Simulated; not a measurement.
## CsGeCl$_{3}$: frozen-core PAW against all-electron methods

```
Cs Ge Cl
1.0
     3.84682    2.22096    3.17830
    -3.84682    2.22096    3.17830
     0.00000   -4.44192    3.17830
Cs Ge Cl
1 1 3
Direct
  0.99840 0.99840 0.99840
  0.51553 0.51553 0.51553
  0.49671 0.49671 0.94864
  0.49671 0.94864 0.49671
  0.94864 0.49671 0.49671
```

Atoms are numbered in the order listed.

Structure from Materials Project entry mp-22988 (possibly hypothetical), not relaxed further.

Spin–orbit coupling is left out, though it moves levels of the heavy atoms by tenths of an eV or more.

Levels of theory: DFT, r2SCAN, PAW with the program's default frozen-core files, scalar-relativistic; DFT, r2SCAN, all-electron PAW with datasets made for the crystal, scalar-relativistic; DFT, r2SCAN, all-electron LAPW, scalar-relativistic.

For PAW: a Γ-centred 4×4×4 k mesh, Fermi–Dirac smearing of 0.03 eV, cutoff 500 eV, no spin polarisation; the PAW files were made with PBE, and the program remakes their frozen cores for this functional. The crystal-made all-electron datasets (AE datasets) take a cutoff of 300 eV at this cell. LAPW targets a basis error of 1 meV/atom. The runs share mesh, smearing and spin set-up. Plane-wave (PAW) pressures include the program's estimate of the Pulay term.

Stress and pressure are positive in compression.

Spin–orbit coupling is left out, which moves gradients at and beside heavy atoms by some per cent and at worst by a factor of two.

Levels count from the top of the valence band.

```json
{"quantity": "pressure (GPa)", "PAW": "0.05", "AE datasets": "0.04", "LAPW": "0.04"}
{"quantity": "force on Ge2, z (eV/Å)", "PAW": "-0.025", "AE datasets": "-0.014", "LAPW": "-0.014"}
{"quantity": "band gap (eV)", "PAW": "2.408", "AE datasets": "2.412", "LAPW": "2.412"}
{"quantity": "highest filled level at S2 (eV)", "PAW": "-0.777", "AE datasets": "-0.776", "LAPW": "-0.776"}
{"quantity": "lowest empty level at S2 (eV)", "PAW": "2.810", "AE datasets": "2.818", "LAPW": "2.818"}
{"quantity": "highest filled level at S0 (eV)", "PAW": "-0.777", "AE datasets": "-0.776", "LAPW": "-0.776"}
{"quantity": "lowest empty level at S0 (eV)", "PAW": "2.810", "AE datasets": "2.818", "LAPW": "2.818"}
{"quantity": "highest filled level at H2 (eV)", "PAW": "-0.002", "AE datasets": "-0.002", "LAPW": "-0.002"}
{"quantity": "lowest empty level at H2 (eV)", "PAW": "2.409", "AE datasets": "2.413", "LAPW": "2.413"}
{"quantity": "field gradient Vzz at Cs1 (10²¹ V/m²)", "PAW": "0.36", "AE datasets": "0.36", "LAPW": "–"}
{"quantity": "field gradient Vzz at Ge2 (10²¹ V/m²)", "PAW": "-7.27", "AE datasets": "-7.50", "LAPW": "–"}
{"quantity": "field gradient Vzz at Cl3 (10²¹ V/m²)", "PAW": "12.86", "AE datasets": "12.89", "LAPW": "–"}
```

PAW's pressure differs from the LAPW value by about 0.01 GPa or less. Datasets made for the crystal and LAPW share parts of one code, so their agreement isn't an independent check.

Run times: 3 timed runs behind this (inputs of 5 atoms) took 23 to 44 s of wall time each, on 2 threads (processor not recorded). Launch command: `dft run input.yaml --threads 2 --pin off --max-ram 6144MiB --backend cpu --events-out ev --progress --plain --runs-dir out`. The program was a development build.
